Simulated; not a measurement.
# Hf: stiffness from a series of strains

```
CELL_PARAMETERS angstrom
0.00000 2.22000 2.22000
2.22000 0.00000 2.22000
2.22000 2.22000 0.00000
ATOMIC_POSITIONS crystal
Hf 0.00000 0.00000 0.00000
```

The cell is COD entry 1534929, as deposited and not checked against the literature; nothing was relaxed.

Spin–orbit coupling is left out, though it moves levels of the heavy atoms by tenths of an eV or more.

Method: DFT, PBE, all-electron LAPW, scalar-relativistic.

Numerical set-up: a Γ-centred 13×13×13 k mesh, Fermi–Dirac smearing of 0.03 eV, basis error target 1 meV/atom, no spin polarisation.

The strain is applied along the Cartesian axes of the cell as listed (the other components stay zero). Fractional coordinates are held (clamped ions).

σ is the change of stress from the unstrained cell, whose pressure is 3.28 GPa (positive in compression); in σ tension is positive, so slopes are stress–strain coefficients at that pressure. In a metal the k mesh adds noise.

Only quantities that a quadratic follows smoothly over the whole series are listed; rougher ones are left out.

```
    εzz  σzz (GPa)  σxx (GPa)
-0.0300      -4.35      -3.36
-0.0200      -2.73      -2.26
 0.0000       0.00       0.00
 0.0100       1.42       1.00
 0.0200       3.01       1.86
 0.0300       4.56       2.66
```

**Question.** Fit the series and read off the stiffness at zero strain.

**Answer.** Least-squares fits y = p0 + p1 x + p2 x² to the rows give σzz (GPa): p1 = 147, p2 = 130; σxx (GPa): p1 = 101, p2 = -400. So C11 = 147 GPa and C12 = 101 GPa, which gives B = (C11 + 2 C12)/3 = 116 GPa.

**Question.** One run, at εzz = -0.0100, is withheld. Predict its row.

**Answer.** The fits give -1.44, -1.06; the run gave -1.30, -1.13.

Time and hardware: 7 timed runs behind this took 10 to 14 s of wall time each (median 11 s), on one thread of Intel Xeon 6975P-C (Granite Rapids), where recorded. Some hosts were shared with other jobs. The program was a development build.
